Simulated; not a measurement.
NiPt:

```
Pt Ni
1.0
     1.35360    0.78150    4.22965
    -1.35360    0.78150    4.22965
     0.00000   -1.56300    4.22965
Pt Ni
1 1
Cartesian
  0.0000 0.0000 6.3445
  0.0000 0.0000 0.0000
```

The cell comes from a database or a generator and needn't be the stable form of this composition.

Base run:

```yaml
Program: an electronic-structure code
Functional: PBE
Potentials_or_basis: built-in PAW
Cutoff: "420 eV (not typed: the program's choice for these potentials)"
k_mesh: 10 × 10 × 10
Occupations: fermi-dirac, width 0.05 eV
Spin: collinear spin, ferromagnetic start
Starting_moments: "[0.0, 1.5] μB"
Fixed_moment: 1.5 μB
```

Its results: pressure 4.3 GPa; site moments Pt +0.53; Ni +0.99 μB.

Q: The run is repeated on the same cell with these changes: fixed moment from 1.5 μB to 2 μB; moments at the start from [0.0, 1.5] to [0.0, 2.0]. What comes out?

A: Pressure 7.2 GPa; site moments Pt +0.74; Ni +1.21 μB.

Caveats: the total moment is fixed, so each spin has its own Fermi level; the thresholds are loose for stress.

Of two timed runs behind this (PBE single point; inputs of 2 atoms), the shorter needed 5.4 s of wall time and the longer 7.2 s, on 2 threads of Arm Neoverse V2. The hosts were shared, and the program was a development build.
